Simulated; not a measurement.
## NaTiPO₅ — Na-23 nuclear quadrupole resonance

Cell: a computed structure from the Materials Project (it need not be an observed phase), atoms as given.

```cif
data_structure
_symmetry_space_group_name_H-M 'P 1'
_symmetry_Int_Tables_number 1
_cell_length_a 7.4963
_cell_length_b 6.5478
_cell_length_c 7.8170
_cell_angle_alpha 90.000
_cell_angle_beta 90.000
_cell_angle_gamma 90.000
_cell_volume 383.69
loop_
_atom_site_label
_atom_site_type_symbol
_atom_site_fract_x
_atom_site_fract_y
_atom_site_fract_z
_atom_site_occupancy
Na1 Na 0.00000 0.00000 0.00000 1
Na2 Na 0.00000 0.50000 0.00000 1
Na3 Na 0.50000 0.00000 0.50000 1
Na4 Na 0.50000 0.50000 0.50000 1
Ti5 Ti 0.16491 0.25000 0.28504 1
Ti6 Ti 0.33509 0.75000 0.78504 1
Ti7 Ti 0.66491 0.25000 0.21496 1
Ti8 Ti 0.83509 0.75000 0.71496 1
P9 P 0.12527 0.75000 0.39226 1
P10 P 0.37473 0.25000 0.89226 1
P11 P 0.62527 0.75000 0.10774 1
P12 P 0.87473 0.25000 0.60774 1
O13 O 0.05357 0.25000 0.50736 1
O14 O 0.10767 0.75000 0.82860 1
O15 O 0.13532 0.55893 0.27593 1
O16 O 0.13532 0.94107 0.27593 1
O17 O 0.21434 0.25000 0.02074 1
O18 O 0.28566 0.75000 0.52074 1
O19 O 0.36468 0.05893 0.77593 1
O20 O 0.36468 0.44107 0.77593 1
O21 O 0.39233 0.25000 0.32860 1
O22 O 0.44643 0.75000 0.00736 1
O23 O 0.55357 0.25000 0.99264 1
O24 O 0.60767 0.75000 0.67140 1
O25 O 0.63532 0.55893 0.22407 1
O26 O 0.63532 0.94107 0.22407 1
O27 O 0.71434 0.25000 0.47926 1
O28 O 0.78566 0.75000 0.97926 1
O29 O 0.86468 0.05893 0.72407 1
O30 O 0.86468 0.44107 0.72407 1
O31 O 0.89233 0.25000 0.17140 1
O32 O 0.94643 0.75000 0.49264 1
```

Atoms are numbered from 1 in the order listed; like atoms form one site, named after its first atom.

Method: Kohn–Sham DFT, r2SCAN, plane waves and PAW, scalar-relativistic, 500 eV cutoff, Γ-centred 3×3×3 k-points, Fermi–Dirac smearing 0.02 eV.

Na-23: I = 3/2, Q = 104.0 mb (year-2017 value). Static lattice, zero field.

Problem. Predict the zero-field Na-23 lines of each site.

Solution. For I = 3/2 there is one line, ν = (|C_Q|/2)(1 + η²/3)^½.

```csv
site,atoms,V_zz (10²¹ V/m²),C_Q (MHz),η,line frequencies (MHz)
Na,"1, 2, 3, 4",-1.13,-2.84,0.61,1.51
```

At this cell the r2SCAN pressure is -5 GPa, so with r2SCAN the cell would shrink if it were relaxed. The entry's cell may itself be off. The largest force is 0.5 eV/Å, so the atoms aren't at the calculated equilibrium and relaxing them would move these values.

Timing: the run behind this (32 atoms in its input) took 44 s (wall time) on one thread of AMD EPYC 9R45 (Zen 5). Launch command: `dft run input.yaml --threads 1 --pin off --max-ram 2560MiB --backend cpu --events-out ev --progress --plain --runs-dir out`. The host was shared with other jobs. The program was a development build.
